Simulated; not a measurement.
## NaTiO2: band structure with r2SCAN

Crystal: NaTiO2.

```xyz
4
Lattice="1.5066 0.8698 5.3990 -1.5066 0.8698 5.3990 0.0000 -1.7397 5.3990" Properties=species:S:1:pos:R:3 pbc="T T T"
Ti    0.0000    0.0000    8.0986
Na    0.0000    0.0000    0.0000
O     0.0000    0.0000    3.8257
O     0.0000    0.0000   12.3714
```

The cell comes from a database or a generator and needn't be the stable form of this composition.

```json
{
  "Program": "unnamed code",
  "Task": "band structure",
  "Functional": "r2SCAN",
  "Potentials or basis": "built-in PAW",
  "Cutoff": "500 eV (not typed: the program's choice for these potentials)",
  "k mesh": "10 × 10 × 10",
  "Occupations": "fermi-dirac, width 0.05 eV",
  "Spin": "no spin polarisation",
  "Path": "[[\"G\", \"L\", \"B1\"], [\"B\", \"Z\", \"G\", \"X\"], [\"Q\", \"F\", \"P1\", \"Z\"], [\"L\", \"P\"]]",
  "Points for each segment of the path": "14"
}
```

- Pressure: -2.3 GPa
- Largest force: 0.059 eV/Å
- Band gap on the k mesh: none (metal or under the smearing width)

Forces on the atoms (eV/Å):
```
Ti   0.000  0.000  0.000
Na   0.000  0.000  0.000
O    0.000  0.000  0.059
O    0.000  0.000 -0.059
```

Stress tensor (GPa, compression positive):
```
-4.17  0.00  0.00
 0.00 -4.17  0.00
 0.00  0.00  1.33
```

Levels at the corners of the path, in eV from the Fermi level:
| point | band 13 | band 14 | band 15 | band 16 | band 17 | band 18 | band 19 | band 20 |
| --- | --- | --- | --- | --- | --- | --- | --- | --- |
| Γ | -6.35 | -4.66 | -4.21 | -4.21 | 0.14 | 0.14 | 0.80 | 2.35 |
| L | -6.31 | -6.14 | -5.42 | -5.01 | -0.48 | 1.40 | 1.48 | 3.20 |
| B1 | -6.65 | -5.97 | -5.80 | -5.43 | 0.53 | 0.89 | 1.09 | 3.23 |
| B | -6.65 | -5.97 | -5.80 | -5.43 | 0.53 | 0.89 | 1.09 | 3.23 |
| Z | -6.32 | -5.86 | -4.28 | -4.28 | 0.15 | 0.15 | 0.85 | 3.13 |
| Γ | -6.35 | -4.66 | -4.21 | -4.21 | 0.14 | 0.14 | 0.80 | 2.35 |
| X | -6.72 | -5.92 | -5.83 | -5.47 | 0.56 | 0.97 | 1.01 | 3.23 |
| Q | -6.72 | -5.92 | -5.83 | -5.47 | 0.56 | 0.97 | 1.01 | 3.23 |
| F | -6.14 | -6.01 | -5.17 | -5.02 | -0.74 | 1.40 | 1.49 | 3.39 |
| P1 | -6.14 | -6.04 | -5.21 | -5.02 | -0.68 | 1.40 | 1.47 | 3.27 |
| Z | -6.32 | -5.86 | -4.28 | -4.28 | 0.15 | 0.15 | 0.85 | 3.13 |
| L | -6.31 | -6.14 | -5.42 | -5.01 | -0.48 | 1.40 | 1.48 | 3.20 |
| P | -6.14 | -6.04 | -5.21 | -5.02 | -0.68 | 1.40 | 1.47 | 3.27 |

It took 17 s on 2 threads of Intel(R) Xeon(R) Processor @ 2.70GHz (shared host), peak memory 0.57 GiB.

Caveat: an odd number of electrons without spin polarisation forces a metal; a magnetic or distorted state may lie lower; semilocal functionals often make such compounds metallic where correlation or magnetic order opens a gap, which also shifts bond lengths; the PAW data sets come from PBE, with cores solved anew for the run's functional, which leaves a small shift of forces and pressure.
